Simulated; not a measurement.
**Notes on CsCuO**

```xyz
6
Lattice="-5.1544 0.0000 0.0000 0.0000 -5.1879 2.9892 0.0000 5.1879 2.9892" Properties=species:S:1:pos:R:3 pbc="T T T"
O    -3.8658    3.8089    2.9940
O    -1.2886   -3.8089    2.9940
Cs   -3.8658   -1.7898    2.9892
Cs   -1.2886    1.7898    2.9892
Cu    0.0000    0.0000    0.0371
Cu   -2.5772    0.0000    0.0371
```

Single point with r2SCAN, collinear spin. Cutoff 500 eV, PAW datasets, 4×4×4 Γ-centred k mesh, fermi-dirac filling (width 0.1 eV).

The state carries no moments; the state need not be the lowest.

Which element gives electrons and which takes them?

Bader charges in e: Cs +0.81, Cu +0.40, O -1.21. In the mean Cs gives up most and O takes most.

Where is the largest force?

The largest is on O1 (and as large on other atoms): 1.46 eV/Å, components (0.00, 1.46, 0.09). It makes 43° with the line to a nearest neighbour, Cu5 at 1.89 Å, pointing towards it.

What is the band gap?

The gap is 1.38 eV, indirect or between spins (the least direct gap found is 1.38 eV).

What do density and ELF say about some of the short contacts?

O–Cu at 1.89 Å: least valence density 0.75 e/Å³ and ELF 0.25 there. Cs–O at 3.01 Å: least valence density 0.12 e/Å³ and ELF 0.06 there, a closed-shell (ionic or weak) contact. Both are smooth PAW fields, read partly inside the augmentation spheres.

What does the stress say?

The pressure is -3.0 GPa (compression positive), so with the atoms held at these fractions the cell would first shrink; the forces are large, so a full relaxation may end otherwise. The principal stresses -5.0, -4.4, 0.4 GPa differ, so its shape would change too.

Origin: a database entry at a rescaled volume. Caveats: the input typed no starting moments.

Cost: the run behind this (6 atoms in its input) needed 1.8 min (wall time) on one thread (processor not recorded). The program was a development build.
